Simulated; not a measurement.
**In2Pt, one cell by several methods**

```yaml
crystal:
  lattice:
    - [0.00000, 3.20565, 3.20565]
    - [3.20565, 0.00000, 3.20565]
    - [3.20565, 3.20565, 0.00000]
  atoms:
    - { symbol: In, position: [0.25000, 0.25000, 0.25000] }
    - { symbol: In, position: [0.75000, 0.75000, 0.75000] }
    - { symbol: Pt, position: [0.00000, 0.00000, 0.00000] }
```

Atoms are numbered in the order listed.

Structure from Materials Project entry mp-22682 (possibly hypothetical), not relaxed further.

Spin–orbit coupling is left out, though it moves levels of the heavy atoms by tenths of an eV or more.

All numbers are computed: DFT, r2SCAN, PAW with the program's default frozen-core files, scalar-relativistic; DFT, r2SCAN, all-electron PAW with datasets made for the crystal, scalar-relativistic; DFT, r2SCAN, all-electron LAPW, scalar-relativistic.

For PAW: a Γ-centred 11×11×11 k mesh, Fermi–Dirac smearing of 0.03 eV, cutoff 500 eV, no spin polarisation; the PAW files were made with PBE, and the program remakes their frozen cores for this functional. The crystal-made all-electron datasets (AE datasets) take a cutoff of 260 eV at this cell. LAPW targets a basis error of 0.5 meV/atom. The runs share mesh, smearing and spin set-up. Plane-wave (PAW) pressures include the program's estimate of the Pulay term.

Stress and pressure are positive in compression.

Levels count from the Fermi level.

```
                      quantity     PAW  AE datasets    LAPW
                pressure (GPa)   -0.24        -0.20   -0.21
highest filled level at Γ (eV)  -2.968       -2.966  -2.966
  lowest empty level at Γ (eV)   1.343        1.348   1.349
highest filled level at X (eV)  -1.526       -1.526  -1.526
  lowest empty level at X (eV)   1.701        1.706   1.706
```

Run times: 3 timed runs behind this (inputs of 3 atoms) took 33 to 74 s of wall time each, on one thread of Intel Xeon 6975P-C (Granite Rapids). Launch command: `dft run input.yaml --threads 1 --pin off --max-ram 4096MiB --backend cpu --events-out ev --progress --plain --runs-dir out`. The hosts were shared, so the times are rough. The program was a development build.
